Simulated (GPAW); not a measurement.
Write an ASE script for GPAW 26.7.0 that does the following.

* Task: relaxation of cell and atoms
* Functional: LDA
* Potentials or basis: the program's PAW data sets (release 1.2.1) made for this functional
* Cutoff: 600 eV
* Basis: pw
* k mesh: 8 × 8 × 8
* Occupations: fermi-dirac, width 0.05 eV
* Spin: no spin polarisation
* Maxiter: 150
* Optimizer: BFGS
* Fmax: 0.05 eV/Å
* Max steps: 40
* Convergence: density=1e-05 forces=0.0001

The structure of GaP lies in POSCAR:

```
GaP
1.0
    0.0000000000      2.7252500000      2.7252500000
    2.7252500000      0.0000000000      2.7252500000
    2.7252500000      2.7252500000      0.0000000000
Ga P
1 1
Direct
    0.0000000000      0.0000000000      0.0000000000
    0.7500000000      0.7500000000      0.7500000000
```

These files were run (other wordings do the same):

run.py

```python
from ase.filters import FrechetCellFilter
from ase.io import read, write
from ase.optimize import BFGS
from gpaw import GPAW, PW

atoms = read('POSCAR')

calc = GPAW(mode=PW(600),
            xc='LDA',
            kpts={'size': (8, 8, 8), 'gamma': True},
            occupations={'name': 'fermi-dirac', 'width': 0.05},
            nbands=11,
            convergence={'density': 1e-05, 'forces': 0.0001},
            maxiter=150,
            txt='gpaw.txt')
atoms.calc = calc
opt = BFGS(FrechetCellFilter(atoms), trajectory='relax.traj', logfile='-')
done = opt.run(fmax=0.05, steps=40)
calc.write('gs.gpw')
write('result.traj', atoms)
print('Converged:', done)
print('Cell:', atoms.cell.cellpar().round(4))
print('Volume:', round(atoms.get_volume(), 4))
print(atoms.get_scaled_positions().round(5))
```

Potentials or basis: the program's PAW data sets (release 1.2.1) made for this functional, pw.

Run with:

```console
$ OMP_NUM_THREADS=1 python run.py
```

It gave:

| Item | Value |
| --- | --- |
| Relaxed volume | 20.07 Å³/atom |
| Relaxed cell | a = 3.843 Å, b = 3.843 Å, c = 3.843 Å, α = 60.00°, β = 60.00°, γ = 60.00° |
| Space group after relaxing (to 0.05 Å) | F-43m (No. 216) |
| Energy gained by relaxing | 0.4 meV/atom |
| Ionic steps | 3 |
| Pressure after relaxing | 0.0 GPa |
| Band gap on the k mesh | 1.50 eV, indirect (least direct gap 1.76 eV) |

Caveat: the data sets keep Ga 3d, Li 1s and Be 1s frozen, and some such compounds lay over 1.5 % in volume off other programs; the real-space grid changes only in steps as the cell moves.

It took 26 s on 1 thread of Arm Neoverse V1 (shared host), peak memory 0.16 GiB.
